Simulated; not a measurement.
**MnS: the effect of functional**

Crystal: MnS.

```xyz
2
Lattice="0.0000 2.6388 2.6388 2.6388 0.0000 2.6388 2.6388 2.6388 0.0000" Properties=species:S:1:pos:R:3 pbc="T T T"
Mn    0.0000    0.0000    0.0000
S     2.6388    2.6388    2.6388
```

The cell isn't the ideal one: volume scaled by 1.04.

Alike in all runs:

- Program: an electronic-structure code
- Task: single point
- Potentials or basis: all-electron LAPW, scalar-relativistic
- Cutoff: 211 eV (chosen from the basis error)
- Basis error allowed: 0.001 eV/atom
- k mesh: 9 × 9 × 9
- Occupations: fermi-dirac, width 0.05 eV
- Spin: collinear spin, ferromagnetic start
- Starting moments: [4.0, 0.0] μB

One run gave: gap on the mesh none; pressure -12.6 GPa; moment 4.68 μB. Which functional did it use?
A. PBEsol
B. r2SCAN
C. LDA

C.

```csv
functional,gap on the mesh (eV),pressure (GPa),moment (μB)
LDA,none,-12.6,4.68
PBEsol,none,-8.8,4.77
r2SCAN,0.18,-2.6,4.99
```

Caveats: a cell with one magnetic atom can't hold antiferromagnetic order, which such compounds often take; semilocal functionals often make such compounds metallic where correlation or magnetic order opens a gap, which also shifts bond lengths (some runs); an odd mesh through Γ misses points on the zone boundary, where band edges often lie (some runs).

A gap of «none» marks a metal or a gap under the smearing width.

Wall-clock times with 2 atoms in the input: PBEsol single point, 6.5 s; LDA single point, 7.3 s; r2SCAN single point, 14 s. They ran on 2 threads of Intel Xeon Platinum 8488C (Sapphire Rapids). Launch command: `dft run input.yaml --threads 2 --pin off --max-ram 6144MiB --backend cpu --events-out ev --progress --plain --runs-dir out`. Each time covers all that its run computed. The hosts were shared, and the program was a development build.
